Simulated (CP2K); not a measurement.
# CuO: single point with PBE

The system is CuO.

```
Cu O
1.0
     2.88315    0.00000    0.00000
     0.80710    2.78452    0.00000
    -0.41334   -0.40479    5.14544
Cu O
2 2
Direct
  0.01425 0.47965 0.06043
  0.47088 0.15407 0.47412
  0.56927 0.29603 0.26394
  0.44560 0.57025 0.70150
```

The cell isn't the ideal one: all atoms moved at random.

| Item | Value |
| --- | --- |
| Program | CP2K 2026.2 |
| Task | single point |
| Functional | PBE |
| Potentials or basis | GTH_POTENTIALS Cu GTH-PBE-q11, O GTH-PBE-q6; DZVP-MOLOPT-SR-GTH basis |
| Density cutoff | 8163 eV |
| k mesh | 7 × 7 × 4 |
| Occupations | fermi-dirac, width 0.05 eV |
| Spin | no spin polarisation |

```json
{
 "Pressure": "100.8 GPa",
 "Largest force": "42.615 eV/Å",
 "Band gap on the k mesh": "none (metal or under the smearing width)",
 "Mulliken charges": "Cu +0.27, +0.24; O -0.12, -0.39 e"
}
```

Forces on the atoms (eV/Å):
```
Cu   -0.763   1.137  -3.602
Cu  -16.657 -22.310  32.263
O    16.455  15.530 -35.168
O     0.982   5.677   6.497
```

Stress tensor (GPa, compression positive):
```
 56.45  31.20 -60.69
 31.20  62.62 -44.39
-60.69 -44.39 183.33
```

Levels at points of the mesh, in eV from the Fermi level:
| k point | band 14 | band 15 | band 16 | band 17 | band 18 | band 19 | band 20 | band 21 |
| --- | --- | --- | --- | --- | --- | --- | --- | --- |
| (0.00, 0.00, 0.00) | -1.99 | -1.71 | -0.34 | 0.14 | 0.26 | 1.51 | 6.53 | 6.79 |
| (0.00, 0.00, 0.50) | -2.18 | -1.27 | -0.78 | -0.13 | 0.17 | 2.61 | 3.85 | 10.78 |

Run time: 68 s on 2 MPI ranks on Arm Neoverse V1 (shared host).

Caveat: Mulliken charges move with the basis; the cell as given lies far from equilibrium; the basis of atomic orbitals isn't converged, which shifts pressures, moduli and gaps; the run has no spin polarisation; semilocal functionals often make such compounds metallic where correlation or magnetic order opens a gap, which also shifts bond lengths; forces of over 1 eV/Å show positions far from the minimum, so gaps and moduli don't describe the material at rest.
